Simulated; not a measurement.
**C: the effect of functional**

The system is C.

```
CELL_PARAMETERS angstrom
1.23319 0.71198 8.28262
-1.23319 0.71198 8.28262
0.00000 -1.42396 8.28262
ATOMIC_POSITIONS crystal
C 0.08717 0.08717 0.08717
C 0.75385 0.75385 0.75385
C 0.24615 0.24615 0.24615
C 0.91283 0.91283 0.91283
```

This isn't the form of C at room conditions, which is graphite.

Alike in all runs:

```yaml
Program: an electronic-structure code
Task: band structure
Potentials_or_basis: all-electron LAPW, scalar-relativistic
Basis_error_allowed: 0.002 eV/atom
k_mesh: 12 × 12 × 12
Occupations: fermi-dirac, width 0.05 eV
Spin: no spin polarisation
```

| functional | cutoff | gap on the mesh (eV) | pressure (GPa) |
| --- | --- | --- | --- |
| LDA | 482 eV (chosen from the basis error) | 0.19 | -6.1 |
| PBEsol | 479 eV (chosen from the basis error) | ? | ? |
| r2SCAN | 478 eV (chosen from the basis error) | 0.20 | -3.2 |

Question: What does the run with functional PBEsol give?

Answer: gap on the mesh 0.19 eV; pressure -2.1 GPa.

Caveats: the mesh misses the band edges, which the band path finds closer together.

Wall time of the runs with 4 atoms in the input: LDA band structure, 31 s; r2SCAN band structure, 33 s; PBEsol band structure, 34 s. They ran on 2 threads of Arm Neoverse V2. The times give a sense of scale, and aren't a controlled comparison. The hosts were shared, so the times are rough. The program was a development build.
